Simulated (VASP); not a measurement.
# NiO2 (P-3m1) in VASP: further runs

One crystal, NiO2, is run at these levels: PBE; tasks: single point.

Everything below comes from runs of VASP 6.6.1. Logs are shortened: lines on timing, memory, paths and dates and some standing lists are left out, and cuts for length are marked.

### 1 The crystal as given

Symmetry: P-3m1, No. 164, trigonal system. Conventional cell: a = 2.799 Å, b = 2.799 Å, c = 4.618 Å, α = 90.00°, β = 90.00°, γ = 120.00°. Around Ni (site symmetry -3m) lie 6 O at 1.88 Å. Around O (site symmetry 3m) lie 3 Ni at 1.88 Å.

The cell comes from a database or a generator and needn't be the stable form of this composition.

### 2 Single point, PBE, collinear spin, ferromagnetic start

INCAR

```
SYSTEM = NiO2
PREC = Accurate ; ENCUT = 400
EDIFF = 1E-6 ; ISMEAR = 0
SIGMA = 0.05 ; LREAL = .FALSE.
LASPH = .TRUE. ; NELM = 100
ALGO = Normal ; ISIF = 2
LWAVE = .FALSE. ; LCHARG = .FALSE.
ISPIN = 2 ; MAGMOM = 1 0 0
LORBIT = 11 ; LMAXMIX = 4
GGA = PE ; ADDGRID = .FALSE.
```

KPOINTS

```
regular mesh
0
G
  5 5 3
  0 0 0
```

POSCAR

```
NiO2
1.0
    2.7987818650      0.0000000000      0.0000000000
   -1.3993909325      2.4238161948      0.0000000000
    0.0000000000      0.0000000000      4.6182730000
Ni O
1 2
Direct
    0.0000000000      0.0000000000      0.5000000000
    0.3333333333      0.6666666667      0.2939610000
    0.6666666667      0.3333333333      0.7060390000
```

Potentials or basis: VASP PAW PBE potentials, release 64 (Ni, O).

Run with:

```
> cat potpaw_PBE.64/Ni/POTCAR potpaw_PBE.64/O/POTCAR > POTCAR
> mpirun -np 1 vasp_std > vasp.out
```

OUTCAR:

```text
SYSTEM = NiO2
   PREC = Accurate
   ENCUT = 400
   EDIFF = 1E-6
   ISMEAR = 0
   LREAL = .FALSE.
   LASPH = .TRUE.
   NELM = 100
   ISIF = 2
   ISPIN = 2
   LORBIT = 11
   GGA = PE

 Found     12 irreducible k-points:

 Following reciprocal coordinates:
            Coordinates               Weight
  0.000000  0.000000  0.000000      1.000000
  0.200000  0.000000  0.000000      6.000000
  0.400000  0.000000  0.000000      6.000000
  0.200000  0.200000  0.000000      6.000000
  0.400000  0.200000  0.000000      6.000000
  0.000000  0.000000  0.333333      2.000000
   k-points           NKPTS =     12   k-points in BZ     NKDIM =     12   number of bands    NBANDS=     16
   number of dos      NEDOS =    301   number of ions     NIONS =      3
   total plane-waves  NPLWV =   9720
   dimension x,y,z NGX =    18 NGY =   18 NGZ =   30
   dimension x,y,z NGXF=    36 NGYF=   36 NGZF=   60
   ions per type =               1   2
   NGX,Y,Z   is equivalent  to a cutoff of  10.69, 10.69, 10.80 a.u.
   NGXF,Y,Z  is equivalent  to a cutoff of  21.38, 21.38, 21.60 a.u.
 SYSTEM =  NiO2
   PREC   = accura    normal or accurate (medium, high low for compatibility)
   ISTART =      0    job   : 0-new  1-cont  2-samecut
   ICHARG =      2    charge: 1-file 2-atom 10-const
   ISPIN  =      2    spin polarized calculation?
   LNONCOLLINEAR =      F non collinear calculations
   LSORBIT =      F    spin-orbit coupling
   LASPH  =      T    aspherical Exc in radial PAW
   ENCUT  =  400.0 eV  29.40 Ry    5.42 a.u.   4.56  4.56  7.53*2*pi/ulx,y,z
   NELM   =    100;   NELMIN=  2; NELMDL= -5     # of ELM steps
   EDIFF  = 0.1E-05   stopping-criterion for ELM
   LREAL  =      F    real-space projection
   EDIFFG = 0.1E-04   stopping-criterion for IOM
   NSW    =      0    number of steps for IOM
   IBRION =     -1    ionic relax: 0-MD 1-quasi-New 2-CG
   NFREE  =      0    steps in history (QN), initial steepest desc. (CG)
   ISIF   =      2    stress and relaxation
   ISYM   =      2    0-nonsym 1-usesym 2-fastsym
   POTIM  = 0.5000    time-step for ionic-motion
   TEBEG  =    0.0;   TEEND  =   0.0 temperature during run
   PSTRESS=    0.0 pullay stress
   NELECT =      22.0000    total number of electrons
   NUPDOWN=      -1.0000    fix difference up-down
   EMIN   =  10.00;   EMAX   =-10.00  energy-range for DOS
   EFERMI =   0.00;   METHOD = LEGACY
   ISMEAR =     0;   SIGMA  =   0.05  broadening in eV -4-tet -1-fermi 0-gaus
   EFERMI_NEDOS =   21; number of points for ismear=-14 and -15
   IALGO  =     38    algorithm
   IMIX   =      4    mixing-type and parameters
     AMIX     =   0.40;   BMIX     =  1.00
     AMIX_MAG =   1.60;   BMIX_MAG =  1.00
  volume/ion in A,a.u.               =      10.44        70.47
  Fermi-wavevector in a.u.,A,eV,Ry     =   1.455123  2.749783 28.808732  2.117382
  Thomas-Fermi vector in A             =   2.572194
   LORBIT       =     11    0 simple, 1 ext, 2 COOP (PROOUT), +10 PAW based schemes
   GGA     = PE    functional components
   LHFCALC =     F    Hartree Fock is set to
   AEXX    =    0.0000 exact exchange contribution
   IVDW    =     0    specifies the selected vdW correction
   LEPSILON=     F    determine dielectric tensor
   LRPA    =     F    only Hartree local field effects (RPA)
 spin polarized calculation
 Gauss-broadening in eV      SIGMA  =   0.05
  energy-cutoff  :      400.00
  volume of cell :       31.33
 maximum number of plane-waves:       578
 NGX is ok and might be reduce to    18
   NGX =  9   NGY =  9   NGZ = 15

 number of electron      21.9999955 magnetization       0.0000757

 number of electron      21.9999955 magnetization      -0.0000020

 Free energy of the ion-electron system (eV)
  ---------------------------------------------------
  ext. energy  EPLUGINS =         0.00000000
  ---------------------------------------------------
  free energy    TOTEN  =       -17.46852579 eV

  energy without entropy =      -17.46852579  energy(sigma->0) =      -17.46852579

 E-fermi :   2.8586     XC(G=0): -10.7927

 val. band max:        2.5962359306   @ k =   0.2000   0.0000   0.3333
 cond. band min:       3.8683207962   @ k =   0.2000   0.0000   0.3333
 fundamental gap:      1.2720848656
 Fermi energy:         2.8585872223

 spin component 1

 k-point     1 :       0.0000    0.0000    0.0000
  band No.  band energies     occupation
      1     -16.8582      1.00000
      2     -14.4606      1.00000
      3      -3.0489      1.00000
      4      -2.7232      1.00000
      5      -2.7232      1.00000
      6       0.5353      1.00000
[... 91 lines left out ...]
      3      -2.7155      1.00000
      4      -2.7155      1.00000
      5      -2.5584      1.00000
      6       0.5333      1.00000
[... 8 lines left out ...]
     15      13.4442      0.00000
     16      17.1693      0.00000

 [... further k-points ...]

 spin component 2

 k-point     1 :       0.0000    0.0000    0.0000
  band No.  band energies     occupation
      1     -16.8582      1.00000
      2     -14.4606      1.00000
      3      -3.0489      1.00000
      4      -2.7232      1.00000
      5      -2.7232      1.00000
      6       0.5354      1.00000
[... 91 lines left out ...]
      3      -2.7155      1.00000
      4      -2.7155      1.00000
      5      -2.5584      1.00000
      6       0.5334      1.00000
[... 8 lines left out ...]
     15      13.4442      0.00000
     16      17.1693      0.00000

 [... further k-points ...]

------------------------ aborting loop because EDIFF is reached ----------------------------------------

  FORCE on cell =-STRESS in cart. coord.  units (eV):
  Direction    XX          YY          ZZ          XY          YZ          ZX
  --------------------------------------------------------------------------------------
  -------------------------------------------------------------------------------------
  Total       -0.4184034     -0.4184034     -1.0801744      0.0000000     -0.0000000      0.0000000
  in kB      -21.3972250    -21.3972250    -55.2403129      0.0000000     -0.0000000      0.0000000
  external PRESSURE =     -32.6782543 kB  Pullay stress =       0.0000000 kB

 VOLUME and BASIS-vectors are now :
 -----------------------------------------------------------------------------
  energy-cutoff  :      400.00
  volume of cell :       31.33
      direct lattice vectors                 reciprocal lattice vectors
     2.798781865  0.000000000  0.000000000     0.357298299  0.206286269  0.000000000
    -1.399390933  2.423816195  0.000000000     0.000000000  0.412572538  0.000000000
     0.000000000  0.000000000  4.618273000     0.000000000  0.000000000  0.216531158

 POSITION                                       TOTAL-FORCE (eV/Angst)
 -----------------------------------------------------------------------------------
      0.00000      0.00000      2.30914        -0.000000      0.000000     -0.000000
     -0.00000      1.61588      1.35759         0.000000      0.000000     -0.005246
      1.39939      0.80794      3.26068        -0.000000      0.000000      0.005246
 -----------------------------------------------------------------------------------
    total drift:                                0.000000     -0.000000      0.000000

  FREE ENERGIE OF THE ION-ELECTRON SYSTEM (eV)
  ---------------------------------------------------
  free  energy   TOTEN  =       -17.4685257947 eV

  energy  without entropy=      -17.4685257947  energy(sigma->0) =      -17.46852579

 total charge

# of ion       s       p       d       tot
------------------------------------------
    1        0.504   0.799   8.201   9.504
    2        1.619   3.338   0.000   4.957
    3        1.619   3.338   0.000   4.957
--------------------------------------------------
tot          3.743   7.474   8.201  19.418

 magnetization (x)

# of ion       s       p       d       tot
------------------------------------------
    1        0.000  -0.000   0.000   0.000
    2       -0.000  -0.000   0.000  -0.000
    3       -0.000  -0.000   0.000  -0.000
--------------------------------------------------
tot         -0.000  -0.000   0.000  -0.000
```

OSZICAR:

```text
N       E                     dE             d eps       ncg     rms          rms(c)
DAV:   1     0.136384230788E+03    0.13638E+03   -0.10084E+04   768   0.134E+03
DAV:   2    -0.141325545821E+02   -0.15052E+03   -0.14364E+03   840   0.307E+02
DAV:   3    -0.250420901956E+02   -0.10910E+02   -0.10835E+02   952   0.973E+01
DAV:   4    -0.251640122393E+02   -0.12192E+00   -0.12184E+00   896   0.108E+01
DAV:   5    -0.251662544702E+02   -0.22422E-02   -0.22417E-02   976   0.133E+00    0.285E+01
DAV:   6    -0.314901549097E+02   -0.63239E+01   -0.66087E+01   944   0.191E+02    0.473E+01
DAV:   7    -0.174199454920E+02    0.14070E+02   -0.22822E+01   888   0.120E+02    0.662E+00
DAV:   8    -0.174971356594E+02   -0.77190E-01   -0.25096E+00  1088   0.262E+01    0.368E+00
DAV:   9    -0.175263276869E+02   -0.29192E-01   -0.38777E-01  1096   0.199E+01    0.234E+00
DAV:  10    -0.174696151817E+02    0.56713E-01   -0.89617E-02   880   0.101E+01    0.444E-01
DAV:  11    -0.174691150876E+02    0.50009E-03   -0.19269E-02  1056   0.356E+00    0.307E-01
DAV:  12    -0.174684955790E+02    0.61951E-03   -0.33865E-03  1040   0.168E+00    0.679E-02
DAV:  13    -0.174685269692E+02   -0.31390E-04   -0.43611E-04   976   0.190E-01    0.395E-02
DAV:  14    -0.174685272418E+02   -0.27259E-06   -0.47754E-05   992   0.121E-01    0.139E-02
DAV:  15    -0.174685256053E+02    0.16365E-05   -0.82869E-06  1088   0.785E-02    0.467E-03
DAV:  16    -0.174685257947E+02   -0.18937E-06   -0.13423E-06   592   0.154E-02
   1 F= -.17468526E+02 E0= -.17468526E+02  d E =-.247570E-14  mag=     0.0000
```

stdout:

```text
POSCAR found type information on POSCAR NiO
 POSCAR found :  2 types and       3 ions
 scaLAPACK will be used
 LDA part: xc-table for (Slater+PW92), standard interpolation
 POSCAR, INCAR and KPOINTS ok, starting setup
 FFT: planning ... GRIDC
 FFT: planning ... GRID_SOFT
 FFT: planning ... GRID
 WAVECAR not read
 entering main loop
```

Run time: 15 s. Hardware: 1 thread of Intel Xeon Platinum 8375C at 2.90GHz (Ice Lake), shared host; peak memory 0.13 GiB.

The run converged, but some of its settings lie outside the range that counts as converged, so its numbers aren't taken as properties of the crystal.

What came out:

```
Free energy                                           : -17.4685 eV
Largest force                                         : 0.005 eV/Å
Band gap on the k mesh                                : 1.27 eV, direct
Net moment                                            : 0.00 μB per cell
Valence electrons inside the program's atomic spheres : Ni 9.50; O 4.96
```

Caveat: the k mesh is coarse (spacing up to 0.52 Å⁻¹), so the values aren't converged; the cutoff is under 1.25 times the usual one of these potentials, so pressure, stress and relaxed cells hold a basis-set (Pulay) error; an odd mesh through Γ misses points on the zone boundary, where band edges often lie.

### 3 Single point, PBE, collinear spin, ferromagnetic start

INCAR is that of step 2.

KPOINTS is that of step 2.

POSCAR

```
NiO2
1.0
    2.7987818650      0.0000000000      0.0000000000
   -1.3993909325      2.4238161948      0.0000000000
    0.0000000000      0.0000000000      4.6182730000
Ni O
1 2
Direct
    0.0014960000      0.0073980000      0.4971890000
    0.3507170000      0.6562750000      0.3013340000
    0.6757800000      0.3073670000      0.7133600000
```

Potentials or basis: VASP PAW PBE potentials, release 64 (Ni, O).

Run with:

```
> cat potpaw_PBE.64/Ni/POTCAR potpaw_PBE.64/O/POTCAR > POTCAR
> mpirun -np 1 vasp_std > vasp.out
```

Wall time 34 s (1 thread of Intel Xeon Platinum 8375C at 2.90GHz (Ice Lake), shared host); peak memory 0.15 GiB.

The run converged, but some of its settings lie outside the range that counts as converged, so its numbers aren't taken as properties of the crystal.

Results:

```yaml
Free_energy: -17.3296 eV
Largest_force: 2.590 eV/Å
Band_gap_on_the_k_mesh: 1.18 eV, direct
Net_moment: 0.00 μB per cell
Valence_electrons_inside_the_program's_atomic_spheres: Ni 9.53; O 4.98, 4.94
```

Caveat: the k mesh is coarse (spacing up to 0.52 Å⁻¹), so the values aren't converged; the cutoff is under 1.25 times the usual one of these potentials, so pressure, stress and relaxed cells hold a basis-set (Pulay) error; an odd mesh through Γ misses points on the zone boundary, where band edges often lie.

### 4 Single point, PBE, collinear spin, ferromagnetic start

Changes to INCAR since step 3:

```diff
@@ -1,3 +1,3 @@
 SYSTEM = NiO2
-PREC = Accurate ; ENCUT = 400
+PREC = Accurate ; ENCUT = 550
 EDIFF = 1E-6 ; ISMEAR = 0
```

KPOINTS

```
regular mesh
0
G
  4 4 3
  0 0 0
```

POSCAR

```
NiO2
1.0
    2.7987818650      0.0000000000      0.0000000000
   -1.3993909325      2.4238161948      0.0000000000
    0.0000000000      0.0000000000      4.6182730000
Ni O
1 2
Direct
    0.0000000000      0.0000000000      0.5000000000
    0.3333333333      0.6666666667      0.2939610000
    0.6666666667      0.3333333333      0.7060390000
```

Run with:

```
> cat potpaw_PBE.64/Ni/POTCAR potpaw_PBE.64/O/POTCAR > POTCAR
> mpirun -np 1 vasp_std > vasp.out
```

Run time: 15 s. Hardware: 1 thread of Intel Xeon Platinum 8375C at 2.90GHz (Ice Lake), shared host; peak memory 0.16 GiB.

The run converged, but some of its settings lie outside the range that counts as converged, so its numbers aren't taken as properties of the crystal.

What came out:

- Free energy: -17.4213 eV
- Pressure: 3.9 GPa
- Largest force: 0.052 eV/Å
- Band gap on the k mesh: 1.11 eV, indirect (least direct gap 1.16 eV)
- Net moment: 0.00 μB per cell
- Valence electrons inside the program's atomic spheres: Ni 9.51; O 4.92

Caveat: the k mesh is coarse (spacing up to 0.65 Å⁻¹), so the values aren't converged; an odd mesh through Γ misses points on the zone boundary, where band edges often lie.
